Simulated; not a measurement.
# Field gradients of Na2In2GeS6 from run to run

Cell of run 1: a measured structure from the Crystallography Open Database (COD), atoms as given.

Space group Cc (No. 9); a = 12.1651, b = 7.8212, c = 12.2355 Å, β = 108.66°.

| site | Wyckoff | site symmetry | x | y | z |
| --- | --- | --- | --- | --- | --- |
| Na1 | 4a | 1 | 0.7927 | 0.1840 | 0.8391 |
| Na3 | 4a | 1 | 0.5118 | 0.0716 | 0.9962 |
| In5 | 4a | 1 | 0.4771 | 0.5793 | 0.1887 |
| In7 | 4a | 1 | 0.1601 | 0.0651 | 0.9937 |
| Ge | 4a | 1 | 0.7223 | 0.7224 | 0.7443 |
| S11 | 4a | 1 | 0.4964 | 0.7222 | 0.0195 |
| S13 | 4a | 1 | 0.5970 | 0.6922 | 0.3749 |
| S15 | 4a | 1 | 0.5314 | 0.7276 | 0.6949 |
| S17 | 4a | 1 | 0.2992 | 0.0024 | 0.1892 |
| S19 | 4a | 1 | 0.7667 | 0.0454 | 0.1618 |
| S21 | 4a | 1 | 0.2942 | 0.2513 | 0.9328 |

One atom of each set is listed; the run and its k-mesh use a cell of 22 atoms with edges of 7.23, 7.23, 12.24 Å.

Relaxed positions (PBE, cell held):

Na1 (0.7947, 0.1991, 0.8307)
Na3 (0.5134, 0.0748, 0.0009)
In5 (0.4750, 0.5816, 0.1874)
In7 (0.1605, 0.0642, 0.9925)
Ge (0.7220, 0.7251, 0.7469)
S11 (0.4944, 0.7252, 0.0159)
S13 (0.5981, 0.6983, 0.3747)
S15 (0.5293, 0.7298, 0.7003)
S17 (0.3003, 0.0012, 0.1903)
S19 (0.7624, 0.0428, 0.1589)
S21 (0.2987, 0.2543, 0.9366)

All runs are DFT with the program (plane waves and PAW, scalar-relativistic unless spin–orbit coupling is named, Γ-centred meshes, Fermi–Dirac smearing where given) in this cell.

Run 1: PBE, atoms as given; 420 eV, 5×5×3 k-points, smearing 0.02 eV.
Run 2: PBE, atoms relaxed; 420 eV, 5×5×3 k-points, smearing 0.02 eV.
Run 3: r2SCAN, at the relaxed atoms; 500 eV, 5×5×3 k-points, smearing 0.02 eV.

```csv
run,In5 V_zz (η),In7 V_zz (η),S15 V_zz (η),S19 V_zz (η),S21 V_zz (η)
1,-6.16 (0.93),6.20 (0.18),-13.41 (0.91),-13.37 (0.81),-13.50 (0.78)
2,6.62 (0.84),6.35 (0.05),-13.55 (0.90),-13.84 (0.74),-14.21 (0.71)
3,?,?,?,?,?
```

V_zz in 10²¹ V/m²; 5 of the 11 sets of like atoms are followed.

(1) Estimate the row of run 3.

Results:

(1) In5: 6.75 (0.84); In7: 6.52 (0.04); S15: -13.29 (0.95); S19: -13.58 (0.78); S21: -13.88 (0.75). It lies nearest to run 2, from whose tensors on these sites it differs by 0.42 at most (largest principal value of the difference, on S21). Taken one at a time, the positions of the atoms (as given or relaxed) move the tensors on these sites by up to 1.04 (largest principal value of the change, on S21), the functional (r2SCAN with its higher cutoff) by 0.42 (S21). On some sites the largest principal value moves to another axis from run to run, and the sign of V_zz can flip with it. On In5 η is near 1, so the change of sign is little more than a relabelling of axes.

Without spin–orbit coupling (the program notes it for In) the gradients can shift by some per cent, and by up to a factor of two, as the program warns. In runs 1, 3 the atoms aren't at the calculated equilibrium (largest force 0.43, 0.31 eV/Å).

Cost: 3 timed runs behind this (inputs of 22 atoms) needed 4.8 to 17 min of wall time each, on one thread of Arm Neoverse V1. Launch command: `dft run input.yaml --threads 1 --pin off --max-ram 3072MiB --backend cpu --events-out ev --progress --plain --runs-dir out`. The hosts were shared with other jobs. The program was a development build.
